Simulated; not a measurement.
A crystal relaxed with r2SCAN in a PAW code has space group P2_1/c (No. 14) and a = 5.948 Å, b = 6.128 Å, c = 10.362 Å, β = 124.9°.

```
atom  site       x       y       z
  Sr    4e  0.7364  0.4498  0.7507
  Xx    2a  0.0000  0.0000  0.0000
  Xx    2d  0.5000  0.0000  0.5000
   O    4e  0.6297  0.2159  0.9409
   O    4e  0.7338  0.6936  0.9474
   O    4e  0.1577  0.5420  0.7626
```

r2SCAN gives an indirect gap of 0.73 eV, from C₂ to Y₂; the least direct gap is 1.45 eV at Y₂. PBE gives an indirect gap of 0.56 eV, from C₂ to Y₂; the least direct gap is 1.23 eV at Y₂. Meshes: r2SCAN 6×4×4, PBE 6×4×4.

Problem. Which element is Xx?
A. Sb
B. Bi
C. N
D. As

Solution. B. Xx is Bi: SrBiO3 (P2_1/c) from a database structure. Around Sr lie 6 O at 2.50–2.82 Å; around Bi lie 6 O at 2.31–2.33 Å; around Bi lie 6 O at 2.12–2.13 Å; around O lie 2 Bi at 2.13–2.33 Å and 2 Sr at 2.53–2.79 Å; around O lie 2 Bi at 2.12–2.31 Å and 2 Sr at 2.53–2.82 Å; around O lie 2 Bi at 2.13–2.33 Å and 2 Sr at 2.50–2.60 Å.

Calculated for a static, non-magnetic cell.

Spin-orbit coupling is left out; in compounds of Pb, Bi, Tl or Hg it can lower a gap by up to about 1 eV, split its edges or invert the bands.

Wall times with 20 atoms in the input: PBE band structure, 12 s; r2SCAN single point, 16 s; r2SCAN relaxation, 43 s; PBE relaxation, 96 s. They ran on one NVIDIA H100 GPU, with 2 threads of AMD EPYC 7R13 (Zen 3). Each time covers all that its run computed. The hosts were shared with other jobs. The program was a development build.
